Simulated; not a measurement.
The system is NbRh.

```
CELL_PARAMETERS angstrom
2.84200 0.00000 0.00000
0.00000 2.84200 0.00000
0.00000 0.00000 3.80900
ATOMIC_POSITIONS crystal
Rh 0.50000 0.50000 0.50000
Nb 0.00000 0.00000 0.00000
```

```yaml
Program: an electronic-structure code
Task: relaxation of cell and atoms
Functional: BLYP
Potentials_or_basis: built-in PAW
Cutoff: "420 eV (not typed: the program's choice for these potentials)"
k_mesh: 9 × 9 × 7
Occupations: fermi-dirac, width 0.05 eV
Spin: no spin polarisation
```

At the start: volume 15.38 Å³/atom.

**Question.** How do energy, volume and symmetry change on relaxing?

**Answer.** It ends after 6 steps and the volume is 16.55 Å³/atom (+7.6 %); space group P4/mmm (No. 123, to 0.05 Å).

Step by step:
| step | energy change (eV) | largest force (eV/Å) | volume (Å³) |
| --- | --- | --- | --- |
| 1 | 0.0000 | 0.0000 | 30.77 |
| 2 | -0.0781 | 0.0000 | 34.66 |
| 3 | -0.1192 | 0.0000 | 33.28 |
| 4 | -0.1200 | 0.0000 | 33.08 |
| 5 | -0.1200 | 0.0000 | 33.10 |
| 6 | -0.1210 | 0.0000 | 33.10 |

Final structure:
```yaml
crystal:
  lattice:
    - [2.89820, 0.00000, 0.00000]
    - [0.00000, 2.89820, 0.00000]
    - [0.00000, 0.00000, 3.94061]
  atoms:
    - { symbol: Rh, position: [0.50000, 0.50000, 0.50000] }
    - { symbol: Nb, position: [0.00000, 0.00000, 0.00000] }
```

Caveat: the plane-wave basis is chosen anew once the cell has moved, so the energies of steps on either side of that aren't comparable; the PAW data sets come from PBE, with cores solved anew for the run's functional, which leaves a small shift of forces and pressure.

Run time: a run of the BLYP cell relaxation behind this (2 atoms in its input) took 7.3 s (wall time) on 2 threads of Arm Neoverse V1, with a peak memory of 0.34 GiB. Launch command: `dft run input.yaml --threads 2 --pin off --max-ram 5632MiB --backend cpu --events-out ev --progress --plain --runs-dir out`. The host was shared with other jobs. The program was a development build.
